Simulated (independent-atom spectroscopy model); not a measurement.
# Sn₂Rh₃S₂: photoelectron survey

Material: Sn₂Rh₃S₂, density 8.127 g/cm³ (from a DFT-relaxed cell). Simulated survey. Each area is atoms × Dirac-Hartree-Slater cross section × dipole angular factor (unpolarised light) × TPP-2M mean free path, with flat transmission and tabulated elemental binding energies, so there are no chemical shifts. The TPP-2M gap parameter is set to 0, which shortens the paths if the solid is an insulator. At this photon energy non-dipole terms are ignored and TPP-2M is extrapolated. Listed are full shells bound by more than 14 eV, with kinetic energy above 150 eV and area above 1 % of the strongest (a doublet is listed only if both partners pass the cuts on binding and kinetic energy, and then whole if its stronger partner passes 1 %); Auger lines and the 2s levels of N, O and F are left out, and shallow levels are bands in real solids.

Input settings:

```yaml
task: "xps"
elements: ["Sn", "Rh", "S"]
counts: [2, 3, 2]
density: 8.127   # g/cm^3
photon_energy: 5414.7   # eV
source_analyser_angle: 90   # deg
valence_electrons: 47
tpp_gap_parameter: 0.0   # eV
```

Conditions: photon energy 5414.7 eV, 90° between source and analyser.

| binding energy (eV) | assignment | relative intensity |
| --- | --- | --- |
| 23.9 | Sn 4d5/2 | 1.3 |
| 24.9 | Sn 4d3/2 | 0.92 |
| 47.3 | Rh 4p3/2 | 4.1 |
| 50.5 | Rh 4p1/2 | 2.3 |
| 81.4 | Rh 4s | 3.7 |
| 83.6 | Sn 4p | 7.5 |
| 137.1 | Sn 4s | 3.6 |
| 230.9 | S 2s | 3.2 |
| 307.2 | Rh 3d5/2 | 6.6 |
| 311.9 | Rh 3d3/2 | 4.7 |
| 484.9 | Sn 3d5/2 | 9.0 |
| 493.2 | Sn 3d3/2 | 6.5 |
| 496.5 | Rh 3p3/2 | 24.9 |
| 521.3 | Rh 3p1/2 | 13.6 |
| 628.1 | Rh 3s | 18.2 |
| 714.6 | Sn 3p3/2 | 24.9 |
| 756.5 | Sn 3p1/2 | 13.6 |
| 884.7 | Sn 3s | 15.4 |
| 2472.0 | S 1s | 32.0 |
| 3004.0 | Rh 2p3/2 | 100.0 |
| 3146.0 | Rh 2p1/2 | 52.5 |
| 3412.0 | Rh 2s | 44.8 |
| 3929.0 | Sn 2p3/2 | 69.4 |
| 4156.0 | Sn 2p1/2 | 33.7 |
| 4465.0 | Sn 2s | 20.4 |
